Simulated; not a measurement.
Density of states of Cs₂AgSbBr₆ (Fm-3m, a = 11.378 Å, b = 11.378 Å, c = 11.378 Å, α = 90.00°, β = 90.00°, γ = 90.00°), in states per eV and primitive cell, averaged over bins of 0.3 eV. The calculation used DFT PBE, scalar-relativistic, plane waves, PAW.

Settings: cutoff 420 eV, Γ-centred mesh 4×4×4 on the computed 10-atom cell, Gaussian smearing of 0.02 eV; no spin polarisation.

The cell is relaxed at this level. The states (both spins) are summed by tetrahedra on a 6×6×6 mesh at the self-consistent density. Energies are bin centres; the table starts no lower than −8 eV and ends at 6 eV, or lower where the solved bands end.

The gap is 0.89 eV at this level, with the zero inside it.

```
E − E_F (eV) total Br 4p Ag 4d Sb 5p Cs 6s Ag 5s
       -5.20   4.48   2.86   0.20   0.92   0.00   0.43
       -4.90   9.93   5.75   1.78   2.05   0.00   0.17
       -4.60   5.59   3.58   0.50   1.37   0.00   0.00
       -4.30   0.59   0.29   0.26   0.01   0.00   0.03
       -4.00   7.16   3.50   3.12   0.19   0.02   0.18
       -3.70  22.36   8.30  13.28   0.19   0.22   0.10
       -3.40   4.62   2.94   1.33   0.12   0.01   0.05
       -3.10   7.65   5.49   1.16   0.19   0.27   0.12
       -2.80  19.34  14.03   3.98   0.40   0.35   0.07
       -2.50  12.81  10.81   1.39   0.18   0.08   0.05
       -2.20  28.48  25.58   2.39   0.10   0.04   0.01
       -1.90  19.46  17.71   1.28   0.18   0.01   0.02
       -1.60   5.51   3.81   1.33   0.16   0.00   0.03
       -1.30   1.79   1.17   0.28   0.07   0.00   0.04
       -1.00   1.70   1.11   0.26   0.06   0.00   0.02
       -0.70   1.77   1.17   0.30   0.03   0.00   0.01
       -0.40   0.09   0.06   0.02   0.00   0.00   0.00
       -0.10   0.00   0.00   0.00   0.00   0.00   0.00
        0.20   0.00   0.00   0.00   0.00   0.00   0.00
        0.50   0.09   0.01   0.00   0.04   0.00   0.02
        0.80   1.01   0.15   0.01   0.49   0.00   0.25
        1.10   2.45   0.48   0.02   1.14   0.00   0.51
        1.40   2.42   0.55   0.02   1.17   0.00   0.39
        1.70   1.52   0.40   0.01   0.83   0.00   0.09
        2.00   3.98   1.19   0.03   2.29   0.00   0.03
        2.30   4.98   1.62   0.08   2.79   0.00   0.05
        2.60   3.55   1.25   0.09   1.96   0.00   0.01
        2.90   0.00   0.00   0.00   0.00   0.00   0.00
        3.20   0.10   0.00   0.00   0.00   0.07   0.00
        3.50   0.42   0.03   0.00   0.01   0.28   0.02
        3.80   0.97   0.11   0.00   0.04   0.50   0.15
        4.10   2.49   0.35   0.00   0.18   0.82   0.52
        4.40   5.27   0.60   0.00   0.30   1.13   0.89
        4.70   8.70   0.64   0.00   0.21   2.13   0.77
        5.00  11.92   0.55   0.00   0.22   2.14   0.51
        5.30  16.95   0.32   0.01   0.11   0.78   0.27
        5.60  10.91   0.16   0.00   0.02   0.61   0.05
```

The columns after the total are the main Löwdin projections on the occupied valence shells of the potentials; 3 others are left out. The rest of the total lies in those, in shells that are empty in the free atom, which aren't projected, and between the atoms.

Spin-orbit coupling is left out, which matters for the bands of heavy elements.

Whether Cs2AgSbBr6 exists in this form wasn't checked.

Cost: 1 run of about 4.9 core-minutes, on Intel Xeon Processor @ 2.50GHz (Skylake/Cascade Lake) (shared hosts).